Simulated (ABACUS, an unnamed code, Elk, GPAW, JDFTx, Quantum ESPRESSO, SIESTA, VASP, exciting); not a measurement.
**TiC: 10 runs at one level of theory**

```xyz
2
Lattice="0.0000 2.1657 2.1657 2.1657 0.0000 2.1657 2.1657 2.1657 0.0000" Properties=species:S:1:pos:R:3 pbc="T T T"
Ti    0.0000    0.0000    0.0000
C     2.1657    2.1657    2.1657
```

The cell is a database's computed one, not the measured one.

Alike in all runs: task equation of state; functional PBE; k mesh 11 × 11 × 11; occupations fermi-dirac, width 0.05 eV; no spin polarisation; no spin-orbit coupling.

```csv
program and potentials,plane-wave cutoff (eV),notes,equilibrium volume (Å³/atom),bulk modulus (GPa)
"SIESTA, files PseudoDojo sr-pbe-0.4.1-standard, DZP (energy shift 0.003 Ry; two zetas on semicore shells)",-,atomic basis,10.21,251.0
"VASP, PBE PAW files C, Ti_sv, 520 eV",520,-,10.18,248.9
"Elk, all-electron APW+lo, large basis",-,-,10.17,250.9
"ABACUS, PseudoDojo NC SR 0.4.1 PBE standard, plane waves",1143,-,10.17,250.9
"Quantum ESPRESSO, SSSP 1.3 efficiency PBE",748,-,10.17,250.9
"exciting, all-electron LAPW+lo, shipped species files, valence relativity iora*",-,-,10.17,250.6
"JDFTx, PseudoDojo-SR-PBE-0.5-standard",1143,-,10.17,250.9
"unnamed code, all-electron LAPW, scalar-relativistic",-,-,10.17,250.8
"unnamed code, unnamed-code PAW (earlier soft set)",420,-,10.17,250.3
"GPAW, GPAW PAW data sets (gpaw-data 1.2.1)",800,-,10.22,250.8
```

The equilibrium volume spans 10.17 (unnamed code, unnamed-code PAW (earlier soft set)) to 10.22 Å³/atom (GPAW, GPAW PAW data sets (gpaw-data 1.2.1)), with all-electron results at 10.17. The bulk modulus spans 248.9 (VASP, PBE PAW files C, Ti_sv, 520 eV) to 251.0 GPa (SIESTA, files PseudoDojo sr-pbe-0.4.1-standard, DZP (energy shift 0.003 Ry; two zetas on semicore shells)), with all-electron results at 250.6 to 250.9. Rows in atomic bases carry the error of their basis and grid, which can be large.

Differences between rows come from potentials, basis sets and numerical settings, since the functional is the same but for its coding. Runs on potential files found faulty are left out.

Wall times with 2 atoms in the input, where recorded: PBE equation of state in the unnamed code (2 runs), 8.7 s to 2.1 min each on one thread. The hosts were shared, so the times are rough. The unnamed code was a development build. Quantum ESPRESSO was version 7.5.
